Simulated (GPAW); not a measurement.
# BN: relaxation of cell and atoms with PBEsol+D4

Crystal: BN.

```
N B
1.0
     0.00000    1.81300    1.81300
     1.81300    0.00000    1.81300
     1.81300    1.81300    0.00000
N B
1 1
Cartesian
  0.9065 0.9065 0.9065
  0.0000 0.0000 0.0000
```

The cell is a database's computed one.

```
Program             : GPAW 26.7.0
Task                : relaxation of cell and atoms
Functional          : PBEsol
Dispersion          : D4
Potentials or basis : PAW data sets generated in the run's folder for this functional
Cutoff              : 800 eV
Basis               : pw
k mesh              : 13 × 13 × 13
Occupations         : fermi-dirac, width 0.05 eV
Spin                : no spin polarisation
Maxiter             : 150
Optimizer           : BFGS
Fmax                : 0.02 eV/Å
Max steps           : 60
Convergence         : density=1e-05 forces=0.0001
```

The relaxed volume is 5.79 Å³/atom. The relaxed cell is a = 2.539 Å, b = 2.539 Å, c = 2.539 Å, α = 60.00°, β = 60.00°, γ = 60.00°, the space group after relaxing (to 0.05 Å) is F-43m (No. 216) and the energy gained by relaxing is 4.2 meV/atom. The ionic steps are 3 and the pressure after relaxing is 0.2 GPa. The band gap on the k mesh is 4.39 eV, indirect (least direct gap 8.86 eV) and the dispersion energy per atom is -0.135 eV.

Step by step:
```tsv
step	energy change (eV)	largest force (eV/Å)	pressure (GPa)	volume (Å³)
1	0.0000	0.0000	-10.70	11.92
2	-0.0049	0.0000	-7.60	11.82
3	-0.0085	0.0000	0.19	11.58
```

Final structure:
```xyz
2
Lattice="0.0000 1.7957 1.7957 1.7957 0.0000 1.7957 1.7957 1.7957 0.0000" Properties=species:S:1:pos:R:3 pbc="T T T"
N     0.8978    0.8978    0.8978
B     0.0000    0.0000    0.0000
```

Levels at points of the mesh, in eV from the valence-band top:
| k point | band 2 | band 3 | band 4 | band 5 | band 6 | band 7 |
| --- | --- | --- | --- | --- | --- | --- |
| (0.00, 0.00, 0.00) | 0.00 | 0.00 | 0.00 | 8.86 | 8.86 | 8.86 |

Run time: 4.4 min on 1 thread of Intel(R) Xeon(R) Processor @ 2.50GHz (Skylake/Cascade Lake) (shared host), peak memory 0.22 GiB.

Caveat: the real-space grid changes only in steps as the cell moves; an odd mesh through Γ misses points on the zone boundary, where band edges often lie. A hybrid or GW would open this gap; PBEsol tends to underestimate it.
